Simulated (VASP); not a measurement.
# GaAs (Imm2) in VASP: further runs

Runs on GaAs. Level: r2SCAN. Tasks: single point.

Program: VASP 6.6.1. These are calculated values, not measurements. Logs are shortened: lines on timing, memory, paths and dates and some standing lists are left out, and cuts for length are marked.

## (1) The crystal as given

Symmetry: Imm2, No. 44, orthorhombic system. The conventional cell has a = 4.956 Å, b = 5.263 Å, c = 2.970 Å, α = 90.00°, β = 90.00°, γ = 90.00°. Around As (site symmetry mm2) lie 4 Ga at 2.67 to 2.69 Å and 2 As at 2.97 Å. Ga (site symmetry mm2) has 4 As at 2.67 to 2.69 Å and 2 Ga at 2.97 Å as nearest neighbours.

Measurements of this composition are mostly on another form, of space group No. 216.

## (2) Single point, r2SCAN

INCAR reads:

```
ADDGRID  = F            
ALGO     = Normal         # electronic algorithm
EDIFF    = 1E-6           # SCF threshold, eV
ENCUT    = 500            # plane-wave cutoff, eV
ISIF     = 2              # what is computed and relaxed
ISMEAR   = 0              # smearing method
LASPH    = T              # aspherical terms in the spheres
LCHARG   = F              # write CHGCAR
LMIXTAU  = T            
LREAL    = F              # projectors in reciprocal space
LWAVE    = F              # write WAVECAR
METAGGA  = R2SCAN         # meta-GGA
NBANDS   = 16             # bands
NELM     = 100            # most SCF steps
PREC     = Low            # precision mode
SIGMA    = 0.05           # smearing width, eV
```

KPOINTS reads:

```
k-points
0
Gamma
  11 11 11
```

POSCAR reads:

```
GaAs
1.0
   -2.4780500000      2.6317040000      1.4848330000
    2.4780500000     -2.6317040000      1.4848330000
    2.4780500000      2.6317040000     -1.4848330000
As Ga
1 1
Direct
    0.9352960000      0.9226170000     -0.0160280000
    0.5929210000      0.1123900000      0.5106690000
```

Potentials or basis: VASP PAW PBE potentials, release 64 (As, Ga_d).

Launch:

```console
$ cat potpaw_PBE.64/As/POTCAR potpaw_PBE.64/Ga_d/POTCAR > POTCAR
$ mpirun -np 1 vasp_std > vasp.out
```

OUTCAR:

```text
EDIFF = 1E-6
   ENCUT = 500
   ISIF = 2
   ISMEAR = 0
   LASPH = T
   LREAL = F
   METAGGA = R2SCAN
   NELM = 100
   PREC = Low

 Found    666 irreducible k-points:

 Following reciprocal coordinates:
            Coordinates               Weight
  0.000000  0.000000  0.000000      1.000000
  0.090909 -0.000000  0.000000      2.000000
 -0.000000  0.090909 -0.090909      2.000000
  0.181818 -0.000000  0.000000      2.000000
 -0.000000  0.181818 -0.181818      2.000000
  0.272727  0.000000  0.000000      2.000000
   k-points           NKPTS =    666   k-points in BZ     NKDIM =    666   number of bands    NBANDS=     16
   number of dos      NEDOS =    301   number of ions     NIONS =      2
   total plane-waves  NPLWV =  13824
   dimension x,y,z NGX =    24 NGY =   24 NGZ =   24
   dimension x,y,z NGXF=    24 NGYF=   24 NGZF=   24
   ions per type =               1   1
   NGX,Y,Z   is equivalent  to a cutoff of  10.21, 10.21, 10.21 a.u.
   NGXF,Y,Z  is equivalent  to a cutoff of  10.21, 10.21, 10.21 a.u.
 SYSTEM =  unknown system
   PREC   = low       normal or accurate (medium, high low for compatibility)
   ISTART =      0    job   : 0-new  1-cont  2-samecut
   ICHARG =      2    charge: 1-file 2-atom 10-const
   ISPIN  =      1    spin polarized calculation?
   LNONCOLLINEAR =      F non collinear calculations
   LSORBIT =      F    spin-orbit coupling
   LASPH  =      T    aspherical Exc in radial PAW
   ENCUT  =  500.0 eV  36.75 Ry    6.06 a.u.   7.12  7.12  7.12*2*pi/ulx,y,z
   NELM   =    100;   NELMIN=  2; NELMDL= -5     # of ELM steps
   EDIFF  = 0.1E-05   stopping-criterion for ELM
   LREAL  =      F    real-space projection
   EDIFFG = 0.1E-04   stopping-criterion for IOM
   NSW    =      0    number of steps for IOM
   IBRION =     -1    ionic relax: 0-MD 1-quasi-New 2-CG
   NFREE  =      0    steps in history (QN), initial steepest desc. (CG)
   ISIF   =      2    stress and relaxation
   ISYM   =      2    0-nonsym 1-usesym 2-fastsym
   POTIM  = 0.5000    time-step for ionic-motion
   TEBEG  =    0.0;   TEEND  =   0.0 temperature during run
   PSTRESS=    0.0 pullay stress
   NELECT =      18.0000    total number of electrons
   NUPDOWN=      -1.0000    fix difference up-down
   EMIN   =  10.00;   EMAX   =-10.00  energy-range for DOS
   EFERMI =   0.00;   METHOD = LEGACY
   ISMEAR =     0;   SIGMA  =   0.05  broadening in eV -4-tet -1-fermi 0-gaus
   EFERMI_NEDOS =   21; number of points for ismear=-14 and -15
   IALGO  =     38    algorithm
   IMIX   =      4    mixing-type and parameters
     AMIX     =   0.40;   BMIX     =  1.00
     AMIX_MAG =   1.60;   BMIX_MAG =  1.00
  volume/ion in A,a.u.               =      19.37       130.69
  Fermi-wavevector in a.u.,A,eV,Ry     =   1.268053  2.396273 21.877605  1.607959
  Thomas-Fermi vector in A             =   2.401168
   LORBIT       =      0    0 simple, 1 ext, 2 COOP (PROOUT), +10 PAW based schemes
   METAGGA = R2SCAN    functional components
   LHFCALC =     F    Hartree Fock is set to
   AEXX    =    0.0000 exact exchange contribution
   IVDW    =     0    specifies the selected vdW correction
   LEPSILON=     F    determine dielectric tensor
   LRPA    =     F    only Hartree local field effects (RPA)
 non-spin polarized calculation
 Gauss-broadening in eV      SIGMA  =   0.05
  energy-cutoff  :      500.00
  volume of cell :       38.73
 maximum number of plane-waves:       997
   NGX = 15   NGY = 15   NGZ = 15

 number of electron      18.0000356 magnetization

 Free energy of the ion-electron system (eV)
  ---------------------------------------------------
  ext. energy  EPLUGINS =         0.00000000
  ---------------------------------------------------
  free energy    TOTEN  =       -26.05319659 eV

  energy without entropy =      -26.05231235  energy(sigma->0) =      -26.05275447

 E-fermi :   5.5358     XC(G=0): -11.4334

 val. band max:        5.5310709129   @ k =   0.0000   0.1818   0.3636
 cond. band min:       5.5401292884   @ k =  -0.1818  -0.3636   0.4545
 fundamental gap:      0.0090583754
 Fermi energy:         5.5357817077

 k-point     1 :       0.0000    0.0000    0.0000
  band No.  band energies     occupation
      1     -10.1190      2.00000
      2      -9.9651      2.00000
      3      -9.9632      2.00000
      4      -9.9275      2.00000
      5      -9.9017      2.00000
      6      -8.5638      2.00000
[... 8 lines left out ...]
     15      16.5990      0.00000
     16      17.8325      0.00000

 k-point     2 :       0.0909   -0.0000    0.0000
  band No.  band energies     occupation
      1     -10.1006      2.00000
      2      -9.9681      2.00000
      3      -9.9598      2.00000
      4      -9.9360      2.00000
      5      -9.9092      2.00000
      6      -8.3882      2.00000
[... 8 lines left out ...]
     15      16.8223      0.00000
     16      17.9177      0.00000

 k-point     3 :      -0.0000    0.0909   -0.0909
  band No.  band energies     occupation
      1     -10.1008      2.00000
      2      -9.9679      2.00000
      3      -9.9597      2.00000
      4      -9.9361      2.00000
      5      -9.9092      2.00000
      6      -8.3884      2.00000
[... 8 lines left out ...]
     15      16.8335      0.00000
     16      17.9244      0.00000

 k-point     4 :       0.1818   -0.0000    0.0000
  band No.  band energies     occupation
      1     -10.0527      2.00000
      2      -9.9753      2.00000
      3      -9.9634      2.00000
      4      -9.9461      2.00000
      5      -9.9286      2.00000
      6      -7.8684      2.00000
[... 8 lines left out ...]
     15      15.2613      0.00000
     16      18.8368      0.00000

 k-point     5 :      -0.0000    0.1818   -0.1818
  band No.  band energies     occupation
      1     -10.0533      2.00000
      2      -9.9746      2.00000
      3      -9.9628      2.00000
      4      -9.9468      2.00000
      5      -9.9286      2.00000
      6      -7.8692      2.00000
[... 8 lines left out ...]
     15      15.2745      0.00000
     16      18.8353      0.00000

 k-point     6 :       0.2727    0.0000    0.0000
  band No.  band energies     occupation
      1     -10.0140      2.00000
      2      -9.9868      2.00000
      3      -9.9708      2.00000
      4      -9.9505      2.00000
      5      -9.9326      2.00000
      6      -7.0324      2.00000
[... 8 lines left out ...]
     15      14.2941      0.00000
     16      19.6031      0.00000

 [... further k-points ...]
[... 5 lines left out ...]
  --------------------------------------------------------------------------------------
  -------------------------------------------------------------------------------------
  Total       -0.0004188     -0.7681386     -0.3822380     -0.0585853      0.0010551      0.3853907
  in kB       -0.0173218    -31.7735318    -15.8110139     -2.4233416      0.0436424     15.9414248
  external PRESSURE =     -15.8672892 kB  Pullay stress =       0.0000000 kB

 VOLUME and BASIS-vectors are now :
 -----------------------------------------------------------------------------
  energy-cutoff  :      500.00
  volume of cell :       38.73
      direct lattice vectors                 reciprocal lattice vectors
    -2.478050000  2.631704000  1.484833000     0.000000000  0.189990972  0.336738206
     2.478050000 -2.631704000  1.484833000     0.201771554  0.000000000  0.336738206
     2.478050000  2.631704000 -1.484833000     0.201771554  0.189990972  0.000000000

 POSITION                                       TOTAL-FORCE (eV/Angst)
 -----------------------------------------------------------------------------------
      2.40691      2.62289      1.29766         0.401881     -0.070501      0.071535
      0.07468      2.60855      0.28901        -0.401881      0.070501     -0.071535
 -----------------------------------------------------------------------------------
    total drift:                               -0.069232      0.074378      0.012241

  FREE ENERGIE OF THE ION-ELECTRON SYSTEM (eV)
  ---------------------------------------------------
  free  energy   TOTEN  =       -26.0531965869 eV

  energy  without entropy=      -26.0523123506  energy(sigma->0) =      -26.05275447
```

OSZICAR:

```text
N       E                     dE             d eps       ncg     rms          rms(c)
DAV:   1     0.617071618258E+02    0.61707E+02   -0.89261E+03 21400   0.170E+03
DAV:   2    -0.220608690457E+02   -0.83768E+02   -0.80209E+02 24536   0.330E+02
DAV:   3    -0.280032374997E+02   -0.59424E+01   -0.59083E+01 25520   0.643E+01
DAV:   4    -0.280804134849E+02   -0.77176E-01   -0.77165E-01 26344   0.802E+00
DAV:   5    -0.280813166903E+02   -0.90321E-03   -0.90319E-03 26368   0.813E-01    0.249E+00
DAV:   6    -0.260090322189E+02    0.20723E+01   -0.48529E-01 27176   0.118E+01    0.149E+00
DAV:   7    -0.259570780577E+02    0.51954E-01   -0.27141E-01 25160   0.548E+00    0.757E-01
DAV:   8    -0.260333291814E+02   -0.76251E-01   -0.18212E-01 22888   0.340E+00    0.255E-01
DAV:   9    -0.260450498800E+02   -0.11721E-01   -0.10493E-02 26704   0.767E-01    0.197E-01
DAV:  10    -0.260495082764E+02   -0.44584E-02   -0.99420E-03 24080   0.661E-01    0.891E-02
DAV:  11    -0.260527760568E+02   -0.32678E-02   -0.50516E-03 21760   0.600E-01    0.614E-02
DAV:  12    -0.260531123494E+02   -0.33629E-03   -0.69889E-04 22448   0.215E-01    0.339E-02
DAV:  13    -0.260530371713E+02    0.75178E-04   -0.17650E-04 27280   0.174E-01    0.324E-02
DAV:  14    -0.260531907942E+02   -0.15362E-03   -0.13037E-04 23608   0.141E-01    0.539E-03
DAV:  15    -0.260531971472E+02   -0.63530E-05   -0.61400E-06 28824   0.255E-02    0.183E-03
DAV:  16    -0.260531965869E+02    0.56030E-06   -0.16805E-06 19584   0.158E-02
   1 F= -.26053197E+02 E0= -.26052754E+02  d E =-.884236E-03
```

It took 5 min on 1 thread of Intel Xeon 6975P-C (Granite Rapids), shared host; peak memory 0.46 GiB.

These settings aren't checked as converged: the numbers below hold their error.

Results:

| Quantity | Value |
| --- | --- |
| Free energy | -26.0532 eV |
| Pressure | -1.6 GPa |
| Largest force | 0.414 eV/Å |
| Band gap on the k mesh | none (metal or under the smearing width) |

Caveat: the PAW data sets were made with another functional, which shifts forces and pressure a little.

## (3) Single point, r2SCAN

Edit INCAR of step 2 so:

```diff
@@ -14,3 +14,3 @@
 NELM     = 100            # most SCF steps
-PREC     = Low            # precision mode
+PREC     = Normal         # precision mode
 SIGMA    = 0.05           # smearing width, eV
```

KPOINTS is that of step 2.

POSCAR reads:

```
GaAs
1.0
   -2.4780500000      2.6317040000      1.4848330000
    2.4780500000     -2.6317040000      1.4848330000
    2.4780500000      2.6317040000     -1.4848330000
As Ga
1 1
Direct
    0.9524160000      0.9524160000      0.0000000000
    0.6020630000      0.1020630000      0.5000000000
```

Potentials or basis: VASP PAW PBE potentials, release 64 (As, Ga_d).

Launch:

```console
$ cat potpaw_PBE.64/As/POTCAR potpaw_PBE.64/Ga_d/POTCAR > POTCAR
$ mpirun -np 1 vasp_std > vasp.out
```

It took 1.8 min on 1 thread of Intel Xeon 6975P-C (Granite Rapids), shared host; peak memory 0.24 GiB.

These settings aren't checked as converged: the numbers below hold their error.

Results:

* Free energy: -26.0634 eV
* Pressure: -2.5 GPa
* Largest force: 0.036 eV/Å
* Band gap on the k mesh: none (metal or under the smearing width)

Caveat: the PAW data sets were made with another functional, which shifts forces and pressure a little.

## (4) Single point, r2SCAN

INCAR is that of step 3.

KPOINTS is that of step 3.

POSCAR reads:

```
GaAs
1.0
   -2.4780500000      2.6317040000      1.4848330000
    2.4780500000     -2.6317040000      1.4848330000
    2.4780500000      2.6317040000     -1.4848330000
As Ga
1 1
Direct
    0.9352960000      0.9226170000     -0.0160280000
    0.5929210000      0.1123900000      0.5106690000
```

Launch:

```console
$ cat potpaw_PBE.64/As/POTCAR potpaw_PBE.64/Ga_d/POTCAR > POTCAR
$ mpirun -np 1 vasp_std > vasp.out
```

It took 6.5 min on 1 thread of Intel Xeon 6975P-C (Granite Rapids), shared host; peak memory 0.48 GiB.

These settings aren't checked as converged: the numbers below hold their error.

Results:

```yaml
Free_energy: -26.0381 eV
Pressure: -1.9 GPa
Largest_force: 0.377 eV/Å
Band_gap_on_the_k_mesh: none (metal or under the smearing width)
```

Caveat: the PAW data sets were made with another functional, which shifts forces and pressure a little.

## (5) Single point, r2SCAN

Edit INCAR of step 4 so:

```diff
@@ -9,3 +9,3 @@
 LMIXTAU  = T            
-LREAL    = F              # projectors in reciprocal space
+LREAL    = Auto         
 LWAVE    = F              # write WAVECAR
@@ -14,3 +14,3 @@
 NELM     = 100            # most SCF steps
-PREC     = Normal         # precision mode
+PREC     = Accurate       # precision mode
 SIGMA    = 0.05           # smearing width, eV
```

KPOINTS is that of step 4.

POSCAR reads:

```
GaAs
1.0
   -2.4780500000      2.6317040000      1.4848330000
    2.4780500000     -2.6317040000      1.4848330000
    2.4780500000      2.6317040000     -1.4848330000
As Ga
1 1
Direct
    0.9524160000      0.9524160000      0.0000000000
    0.6020630000      0.1020630000      0.5000000000
```

Launch:

```console
$ cat potpaw_PBE.64/As/POTCAR potpaw_PBE.64/Ga_d/POTCAR > POTCAR
$ mpirun -np 1 vasp_std > vasp.out
```

Wall time 6.5 min (1 thread of Intel Xeon 6975P-C (Granite Rapids), shared host); peak memory 0.22 GiB.

The run converged, but some of its settings lie outside the range that counts as converged, so its numbers aren't taken as properties of the crystal.

Results:

* Free energy: -26.0645 eV
* Pressure: -2.6 GPa
* Largest force: 0.037 eV/Å
* Band gap on the k mesh: none (metal or under the smearing width)

Caveat: the PAW data sets were made with another functional, which shifts forces and pressure a little.

## (6) Single point, r2SCAN

Edit INCAR of step 5 so:

```diff
@@ -2,3 +2,3 @@
 ALGO     = Normal         # electronic algorithm
-EDIFF    = 1E-6           # SCF threshold, eV
+EDIFF    = 1E-4           # SCF threshold, eV
 ENCUT    = 500            # plane-wave cutoff, eV
@@ -9,3 +9,3 @@
 LMIXTAU  = T            
-LREAL    = Auto         
+LREAL    = F              # projectors in reciprocal space
 LWAVE    = F              # write WAVECAR
```

KPOINTS is that of step 5.

POSCAR is that of step 5.

Potentials or basis: VASP PAW PBE potentials, release 64 (As, Ga_d).

Launch:

```console
$ cat potpaw_PBE.64/As/POTCAR potpaw_PBE.64/Ga_d/POTCAR > POTCAR
$ mpirun -np 1 vasp_std > vasp.out
```

Wall time 3.7 min (1 thread of Intel Xeon 6975P-C (Granite Rapids), shared host); peak memory 0.26 GiB.

These settings aren't checked as converged: the numbers below hold their error.

What came out:

```yaml
Free_energy: -26.0633 eV
Pressure: -1.6 GPa
Largest_force: 0.036 eV/Å
Band_gap_on_the_k_mesh: none (metal or under the smearing width)
```

Caveat: the PAW data sets were made with another functional, which shifts forces and pressure a little.
